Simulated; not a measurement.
**Band structure of HfS2**

```yaml
crystal:
  lattice:
    - [3.63966, 0.00000, 0.00000]
    - [-1.81983, 3.15204, 0.00000]
    - [0.00000, 0.00000, 6.05556]
  atoms:
    - { symbol: Hf, position: [0.00000, 0.00000, 0.00000] }
    - { symbol: S, position: [0.66667, 0.33333, 0.76395] }
    - { symbol: S, position: [0.33333, 0.66667, 0.23605] }
```

Atom numbers follow the list: Hf1, S2, S3.

Conventional cell: a = 3.640 Å, b = 3.640 Å, c = 6.056 Å, α = 90.00°, β = 90.00°, γ = 120.00°. Around Hf (atom 1) lie 6 S at 2.54 Å. S (atom 2) has 3 Hf at 2.54 Å as nearest neighbours.

The cell is the one relaxed in the Materials Project (mp-985829), not relaxed further here; entries there can be hypothetical.

Spin–orbit coupling is left out, though it moves levels of the heavy atoms by tenths of an eV or more.

Level of theory: DFT, r2SCAN, all-electron LAPW, scalar-relativistic.

Sampling and basis: a Γ-centred 8×8×4 k mesh, Fermi–Dirac smearing of 0.02 eV, basis error target 1 meV/atom, no spin polarisation.

Points in fractions of the reciprocal vectors of this cell: Γ (0, 0, 0), M (0.5, 0, 0), K (0.333, 0.333, 0), A (0, 0, 0.5), L (0.5, 0, 0.5), H (0.333, 0.333, 0.5). The path joins them by straight lines in the order Γ–M–K–Γ–A–L–H–A–L; legs that retrace an earlier one aren't tabulated. Energies are in eV from the top of the valence band.

(1) Metal or insulator at this level of theory?

(2) Tabulate bands 30 to 35, counted from the lowest band of the run, along the path.

Answers

(1) An insulator or semiconductor: gap 1.50 eV, indirect from the line Γ–M (0.5, 0, 0) to L (0.5, 0, 0.5).

(2) 
```csv
k (1/Å),point,band 30,band 31,band 32,band 33,band 34,band 35
0.00,Γ,-0.06,-0.05,-0.05,2.34,2.34,3.09
0.25,,-1.06,-0.45,0.00,2.35,2.84,3.34
0.50,,-2.60,-1.01,-0.38,2.04,3.62,3.93
0.75,,-2.54,-1.28,-1.25,1.75,4.19,4.46
1.00,M,-2.43,-1.81,-1.31,1.65,4.44,4.49
1.14,,-2.40,-1.74,-1.64,1.95,4.37,4.40
1.28,,-2.33,-2.16,-1.64,2.51,4.17,4.25
1.43,,-2.20,-2.12,-1.64,2.90,4.03,4.20
1.57,K,-2.09,-2.09,-1.70,2.98,4.12,4.12
1.86,,-2.49,-2.19,-1.27,2.88,3.70,4.37
2.15,,-2.41,-1.65,-0.49,2.64,3.16,4.41
2.44,,-1.25,-0.63,-0.01,2.63,2.63,3.48
2.72,Γ,-0.06,-0.05,-0.05,2.34,2.34,3.09
2.85,,-0.28,-0.07,-0.07,2.34,2.34,3.16
2.98,,-0.81,-0.10,-0.10,2.32,2.32,3.29
3.11,,-1.36,-0.13,-0.13,2.31,2.31,3.37
3.24,A,-1.63,-0.14,-0.14,2.31,2.31,3.39
3.49,,-1.15,-1.03,-0.51,2.31,2.83,3.79
3.74,,-2.23,-1.00,-0.75,1.96,3.67,4.23
3.99,,-2.18,-1.15,-0.97,1.63,4.23,4.40
4.24,L,-2.33,-1.13,-0.94,1.50,4.42,4.53
4.38,,-2.34,-1.43,-1.01,1.76,4.37,4.46
4.53,,-2.48,-1.86,-1.22,2.28,4.21,4.27
4.67,,-2.28,-1.89,-1.55,2.85,3.88,4.10
4.81,H,-2.11,-1.82,-1.82,3.15,3.84,3.84
5.10,,-2.30,-1.93,-1.27,2.95,3.25,4.45
5.39,,-2.06,-1.69,-0.73,2.82,2.85,4.52
5.68,,-1.22,-1.01,-0.69,2.56,2.66,3.93
5.96,A,-1.63,-0.14,-0.14,2.31,2.31,3.39
```

The run behind this (3 atoms in its input) took 45 s on one thread (processor not recorded). The program was a development build.
